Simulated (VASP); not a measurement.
Here is a VASP 6.6.1 calculation.

File INCAR:

```
  PREC = Accurate
  ENCUT = 520
  EDIFF = 1E-6
  ISMEAR = -1
  SIGMA = 0.03
  LREAL = False
  LASPH = True
  NELM = 100
  ALGO = Normal
  ISIF = 2
  LWAVE = False
  LCHARG = False
  GGA = PE
  NBANDS = 18
```

KPOINTS

```
regular mesh
0
Gamma
  12 12 12
```

The input POSCAR:

```
ScAg
1.0
    3.3658862390      0.0000000000      0.0000000000
    0.0000000000      3.3658862390      0.0000000000
    0.0000000000      0.0000000000      3.3658862390
Sc Ag
1 1
Direct
    0.5000000000      0.5000000000      0.5000000000
    0.0000000000      0.0000000000      0.0000000000
```

Potentials or basis: VASP PAW PBE potentials, release 64 (Sc_sv, Ag).

Run with:

```console
$ cat potpaw_PBE.64/Sc_sv/POTCAR potpaw_PBE.64/Ag/POTCAR > POTCAR
$ mpirun -np 1 vasp_std > vasp.out
```

Task: Predict the pressure.

Result: 6.0 GPa.

Task: Predict the band gap on the k mesh.

Result: None (metal or under the smearing width).

Timing: the PBE single point behind this (2 atoms in its input) took 40 s of wall time on one MPI rank of Intel Xeon Platinum 8259CL (Skylake/Cascade Lake). The host was shared, so the time is rough.
